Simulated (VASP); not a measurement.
# TiNi (Pm-3m) in VASP: notebook, part 2 of 2

VASP 6.6.1. Earlier steps stand in the parts before.

**3. Density of states, PBE+U, collinear spin, antiferromagnetic start**

POSCAR

```
TiNi
1.0
    2.9880661300      0.0000000000      0.0000000000
    0.0000000000      2.9880661300      0.0000000000
    0.0000000000      0.0000000000      2.9880661300
Ni Ti
1 1
Direct
    0.0000000000      0.0000000000      0.0000000000
    0.5000000000      0.5000000000      0.5000000000
```

INCAR.step1

```
SYSTEM = TiNi
  PREC = Accurate
  ENCUT = 520
  EDIFF = 1E-7
  ISMEAR = -1
  SIGMA = 0.05
  LREAL = .FALSE.
  LASPH = .TRUE.
  NELM = 120
  ALGO = Normal
  ISIF = 2
  LWAVE = .FALSE.
  LCHARG = .TRUE.
  ISPIN = 2
  MAGMOM = 1 -1
  LMAXMIX = 4
  LDAU = .TRUE.
  LDAUTYPE = 2
  LDAUL = 2 2
  LDAUU = 5 5
  LDAUJ = 0 0
  LDAUPRINT = 1
  GGA = PE
  NBANDS = 22
```

KPOINTS.step1

```
Automatic mesh
0
G
  7 7 7
  0 0 0
```

INCAR.step2

```
SYSTEM = TiNi
  PREC = Accurate
  ENCUT = 520
  EDIFF = 1E-7
  ISMEAR = -5
  SIGMA = 0.05
  LREAL = .FALSE.
  LASPH = .TRUE.
  NELM = 120
  ALGO = Normal
  ISIF = 2
  LWAVE = .FALSE.
  LCHARG = .FALSE.
  ISPIN = 2
  MAGMOM = 1 -1
  LORBIT = 11
  LMAXMIX = 4
  LDAU = .TRUE.
  LDAUTYPE = 2
  LDAUL = 2 2
  LDAUU = 5 5
  LDAUJ = 0 0
  LDAUPRINT = 1
  GGA = PE
  NBANDS = 22
  NEDOS = 2001
  ICHARG = 11
```

KPOINTS.step2

```
Automatic mesh
0
G
  11 11 11
  0 0 0
```

Potentials or basis: VASP PAW PBE potentials, release 64 (Ni, Ti_sv).

Run with:

```bash
cat potpaw_PBE.64/Ni/POTCAR potpaw_PBE.64/Ti_sv/POTCAR > POTCAR
cp INCAR.step1 INCAR
cp KPOINTS.step1 KPOINTS
mpirun -np 1 vasp_std > vasp.out
cp INCAR.step2 INCAR
cp KPOINTS.step2 KPOINTS
mpirun -np 1 vasp_std > vasp.out
```

OUTCAR:

```text
SYSTEM = TiNi
   PREC = Accurate
   ENCUT = 520
   EDIFF = 1E-7
   ISMEAR = -5
   LREAL = .FALSE.
   LASPH = .TRUE.
   NELM = 120
   ISIF = 2
   ISPIN = 2
   LORBIT = 11
   GGA = PE
   ICHARG = 11

 ion  position               nearest neighbor table
   1  0.000  0.000  0.000-   2 2.59   2 2.59   2 2.59   2 2.59   2 2.59   2 2.59   2 2.59   2 2.59

   2  0.500  0.500  0.500-   1 2.59   1 2.59   1 2.59   1 2.59   1 2.59   1 2.59   1 2.59   1 2.59

  LATTYP: Found a simple cubic cell.
 ALAT       =     2.9880661300

  Lattice vectors:

 A1 = (   2.9880661300,   0.0000000000,   0.0000000000)
 A2 = (   0.0000000000,   2.9880661300,   0.0000000000)
 A3 = (   0.0000000000,   0.0000000000,   2.9880661300)

Analysis of symmetry for initial positions (statically):
=====================================================================
 Subroutine PRICEL returns:
 Original cell was already a primitive cell.

 Routine SETGRP: Setting up the symmetry group for a
 simple cubic supercell.

 Subroutine GETGRP returns: Found 48 space group operations
 (whereof 48 operations were pure point group operations)
 out of a pool of 48 trial point group operations.

The static configuration has the point symmetry O_h .

Analysis of symmetry for dynamics (positions and initial velocities):
=====================================================================
 Subroutine PRICEL returns:
 Original cell was already a primitive cell.

 Routine SETGRP: Setting up the symmetry group for a
 simple cubic supercell.

 Subroutine GETGRP returns: Found 48 space group operations
 (whereof 48 operations were pure point group operations)
 out of a pool of 48 trial point group operations.

The dynamic configuration has the point symmetry O_h .
[... 220 lines left out ...]
  o =  0.2554  v =  0.0000 -0.0000  0.0000  0.0000 -1.0000  0.0000  0.0000  0.0000  0.0000  0.0000      0.0000  0.0000  0.0000  0.0000  0.0000  0.0000  0.0000  0.0000  0.0000  0.0000
  o =  0.2554  v =  0.0000  0.0000  1.0000  0.0000  0.0000  0.0000  0.0000  0.0000  0.0000  0.0000      0.0000  0.0000  0.0000  0.0000  0.0000  0.0000  0.0000  0.0000  0.0000  0.0000

 number of electron      21.9999985 magnetization       0.7228795

 Free energy of the ion-electron system (eV)
  ---------------------------------------------------
  ext. energy  EPLUGINS =         0.00000000
  ---------------------------------------------------
  free energy    TOTEN  =        -7.24557425 eV

  energy without entropy =       -7.24557425  energy(sigma->0) =       -7.24557425

 E-fermi :   9.6915     XC(G=0): -12.4771

 val. band max:        9.8267840823   @ k =   0.4545   0.4545   0.0000
 cond. band min:       9.6895635537   @ k =   0.4545   0.3636   0.2727
 fundamental gap:     -0.1372205286
 Fermi energy:         9.6915190201

 spin component 1

 k-point     1 :       0.0000    0.0000    0.0000
  band No.  band energies     occupation
      1     -49.1069      1.00000
      2     -25.1447      1.00000
      3     -25.1447      1.00000
      4     -25.1447      1.00000
      5       1.7666      1.00000
      6       5.2834      1.00000
[... 1193 lines left out ...]
     21      27.8682      0.00000
     22      28.2454      0.00000

 [... further k-points ...]

------------------------ aborting loop because EDIFF is reached ----------------------------------------

  FORCE on cell =-STRESS in cart. coord.  units (eV):
  Direction    XX          YY          ZZ          XY          YZ          ZX
  --------------------------------------------------------------------------------------
  -------------------------------------------------------------------------------------
  Total        0.7727743      0.7727743      0.7727743     -0.0000000     -0.0000000      0.0000000
  in kB       46.4079776     46.4079776     46.4079776     -0.0000000     -0.0000000      0.0000000
  external PRESSURE =      46.4079776 kB  Pullay stress =       0.0000000 kB

 VOLUME and BASIS-vectors are now :
 -----------------------------------------------------------------------------
  energy-cutoff  :      520.00
  volume of cell :       26.68
      direct lattice vectors                 reciprocal lattice vectors
     2.988066130  0.000000000  0.000000000     0.334664615  0.000000000  0.000000000
     0.000000000  2.988066130  0.000000000     0.000000000  0.334664615  0.000000000
     0.000000000  0.000000000  2.988066130     0.000000000  0.000000000  0.334664615

 POSITION                                       TOTAL-FORCE (eV/Angst)
 -----------------------------------------------------------------------------------
      0.00000      0.00000      0.00000         0.000000      0.000000      0.000000
      1.49403      1.49403      1.49403         0.000000      0.000000      0.000000
 -----------------------------------------------------------------------------------
    total drift:                                0.000000      0.000000     -0.000000

  FREE ENERGIE OF THE ION-ELECTRON SYSTEM (eV)
  ---------------------------------------------------
  free  energy   TOTEN  =        -7.2455742508 eV

  energy  without entropy=       -7.2455742508  energy(sigma->0) =       -7.24557425

 total charge

# of ion       s       p       d       tot
------------------------------------------
    1        0.564   0.450   8.628   9.642
    2        2.259   6.185   1.653  10.097
--------------------------------------------------
tot          2.823   6.635  10.280  19.739

 magnetization (x)

# of ion       s       p       d       tot
------------------------------------------
    1        0.001   0.020   0.104   0.125
    2        0.006   0.018   0.540   0.564
--------------------------------------------------
tot          0.007   0.038   0.643   0.688
```

Run time: 58 s. Hardware: 1 thread of Intel Xeon Platinum 8375C at 2.90GHz (Ice Lake), shared host; peak memory 0.17 GiB.

What came out:

```
Net moment                                            : 0.72 μB per cell
Site moments                                          : Ni +0.12; Ti +0.56 μB
Valence electrons inside the program's atomic spheres : Ni 9.64; Ti 10.10
```

Levels at points of the mesh, in eV from the Fermi level:
Spin up:
```csv
k point,band 9,band 10,band 11,band 12,band 13,band 14
"(0.00, 0.00, 0.00)",-2.29,-2.29,0.05,0.05,2.70,2.70
```
Spin down:
```
           k point  band 8  band 9  band 10  band 11  band 12  band 13
(0.00, 0.00, 0.00)   -2.34   -2.34    -2.34     1.29     1.29     3.21
```

States per cell in windows of 1 eV (zero at the Fermi level; states under -8 eV left out):
```csv
from (eV),up,down,Ni1_d_up,Ni1_d_down,Ti2_d_up,Ti2_d_down,Ni1_p_down,Ni1_p_up
-8.0,0.04,0.02,0.00,0.00,0.00,0.00,0.00,0.00
-7.0,0.11,0.09,0.00,0.00,0.00,0.00,0.00,0.00
-6.0,0.18,0.16,0.01,0.01,0.01,0.00,0.01,0.01
-5.0,0.74,0.49,0.29,0.14,0.08,0.04,0.02,0.02
-4.0,1.91,1.78,1.28,1.20,0.19,0.15,0.04,0.04
-3.0,2.75,2.90,2.22,2.38,0.19,0.16,0.05,0.04
-2.0,0.43,0.55,0.19,0.29,0.08,0.07,0.05,0.04
-1.0,1.37,0.62,0.44,0.25,0.55,0.15,0.06,0.08
0.0,1.22,0.98,0.21,0.22,0.72,0.43,0.08,0.07
1.0,0.95,1.30,0.08,0.16,0.72,0.85,0.05,0.03
2.0,1.24,1.57,0.14,0.16,0.97,1.20,0.03,0.02
3.0,0.41,0.47,0.03,0.06,0.26,0.33,0.01,0.03
4.0,0.36,0.37,0.03,0.02,0.18,0.27,0.02,0.04
5.0,0.24,0.46,0.02,0.02,0.09,0.28,0.04,0.03
6.0,0.14,0.24,0.01,0.02,0.04,0.10,0.03,0.02
7.0,0.19,0.12,0.02,0.01,0.04,0.03,0.02,0.01
```

Eigenvalues of the final occupation matrices:
| site | spin | trace | eigenvalues |
| --- | --- | --- | --- |
| site 1 d | 1 | 4.36 | 0.86 0.86 0.86 0.89 0.89 |
| site 1 d | 2 | 4.31 | 0.84 0.84 0.88 0.88 0.88 |
| site 2 d | 1 | 1.08 | 0.19 0.19 0.19 0.26 0.26 |
| site 2 d | 2 | 0.58 | 0.06 0.06 0.15 0.15 0.15 |

Caveat: the U is typed as a test and isn't derived for this compound; tetrahedron occupations give inexact forces and stress in metals. The state reached can hang on the start; a lower one may exist.

**4. For comparison**

An earlier run on the cell as given: functional PBE; potentials or basis VASP PAW PBE potentials, release 64 (Ni, Ti_sv); cutoff 520 eV; k mesh 9 × 9 × 9; occupations fermi-dirac, width 0.05 eV; collinear spin, ferromagnetic start; starting moments [1.0, 1.0] μB.

* Pressure: 3.6 GPa
* Band gap on the k mesh: none (metal or under the smearing width)
* Net moment: 0.00 μB per cell
* Valence electrons inside the program's atomic spheres: Ni 9.38; Ti 10.27

**5. Overview**

| task | level | spin | U | k mesh | k mesh for the DOS | occupations for the DOS | moment (μB) |
| --- | --- | --- | --- | --- | --- | --- | --- |
| density of states | PBE+U | collinear, antiferromagnetic start | Ni d U = 4 eV, Ti d U = 4 eV | 7 × 7 × 7 | 11 × 11 × 11 | tetrahedron | 0.00 |
| density of states | PBE+U | collinear, antiferromagnetic start | Ni d U = 5 eV, Ti d U = 5 eV | 7 × 7 × 7 | 11 × 11 × 11 | tetrahedron | 0.72 |
| single point | PBE | collinear, ferromagnetic start | - | 9 × 9 × 9 | - | - | 0.00 |

Alike in all rows: potentials or basis VASP PAW PBE potentials, release 64 (Ni, Ti_sv); cell as given; cutoff (eV) 520; smearing fermi-dirac 0.05 eV.

Caveats: the U is typed as a test and isn't derived for this compound (some runs); tetrahedron occupations give inexact forces and stress in metals (some runs).

Absolute energies hang on the potentials; compare differences alone.
